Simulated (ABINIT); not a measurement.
WO2, 3 atoms in the cell. Symmetry: R-3m, No. 166, trigonal system. Conventional cell: a = 3.241 Å, b = 3.241 Å, c = 14.085 Å, α = 90.00°, β = 90.00°, γ = 120.00°. W (site symmetry -3m) is surrounded by 6 O at 2.11 Å. Around O (site symmetry 3m) lie 3 W at 2.11 Å. The cell comes from a database or a generator and needn't be the stable form of this composition.

| Quantity | Value |
| --- | --- |
| Program | ABINIT 10.8.3 (patched build) |
| Task | single point |
| Functional | PBE |
| Potentials or basis | JTH PAW PBE v2.0 |
| Cutoff | 626 eV |
| k mesh | 10 × 10 × 10 |
| Occupations | fermi-dirac, width 0.05 eV |
| Spin | no spin polarisation |
| Fine-grid cutoff | 1224.51 eV |

Potentials or basis: JTH PAW PBE v2.0.

Launch:

```console
$ abinit run.abi > log 2>&1
```

Hardware: 1 thread of Arm Neoverse V2, on a shared host.

Q: Estimate the wall time of this run.

A: Run time: 3.7 min on 1 thread of Arm Neoverse V2, on a shared host, peak memory 0.26 GiB. Counts: scf iterations 15, mpi ranks 1, k points 116, bands 17, plane waves 1543.
